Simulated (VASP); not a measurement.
Runs of VASP 6.6.1 on In11NiP12 (a cell with a defect). The cell holds a defect, 24 atoms: a = 12.449 Å, b = 8.300 Å, c = 8.300 Å, α = 60.00°, β = 60.00°, γ = 60.00°. 

| task | spin | fixed moment (μB) | cell | gap on the mesh (eV) | pressure (GPa) | moment (μB) | largest force (eV/Å) |
| --- | --- | --- | --- | --- | --- | --- | --- |
| single point | collinear, ferromagnetic start | 1 | as given | - | -1.3 | 1.00 | 1.26 |
| single point | collinear, ferromagnetic start | 3 | as given | - | (a) | 3.00 | 1.20 |
| single point | collinear, ferromagnetic start | - | as given | none | -1.3 | 1.75 | (b) |
| single point | off | - | as given | none | -1.7 | - | 1.67 |
| relaxation of the atoms | collinear, ferromagnetic start | - | atoms relaxed | none | -2.2 | (c) | 0.03 |

Alike in all rows: level PBEsol+U; potentials or basis VASP PAW PBE potentials, release 64 (Ni, In_d, P); Ni d U = 5 eV; k mesh 2 × 2 × 2; cutoff (eV) 350; smearing gaussian 0.03 eV; the mesh is coarse, so values aren't converged.

Task: Estimate the missing entries.

Result: (a) -1.2; (b) 1.19; (c) 1.50.

Caveats: all runs use coarse meshes; the PAW data sets were made with another functional, which shifts forces and pressure a little; the U is typed as a test and isn't derived for this compound; the total moment is fixed, so each spin has its own Fermi level (some runs); U without spin polarisation on a metal has little footing (some runs).

A k mesh can miss the band edges, and the runs leave out spin-orbit coupling on In.

A gap of «none» marks a metal or a gap under the smearing width.

Wall times with 24 atoms in the input: PBEsol+U single point (4 runs), 3.3 to 25 min each; PBEsol+U relaxation, 30 min. They ran on 4 MPI ranks of Intel Xeon Platinum 8488C (Sapphire Rapids). Launch command: `mpirun -np 4 vasp_std > vasp.out`. Each time covers all that its run computed. The hosts were shared, so the times are rough.
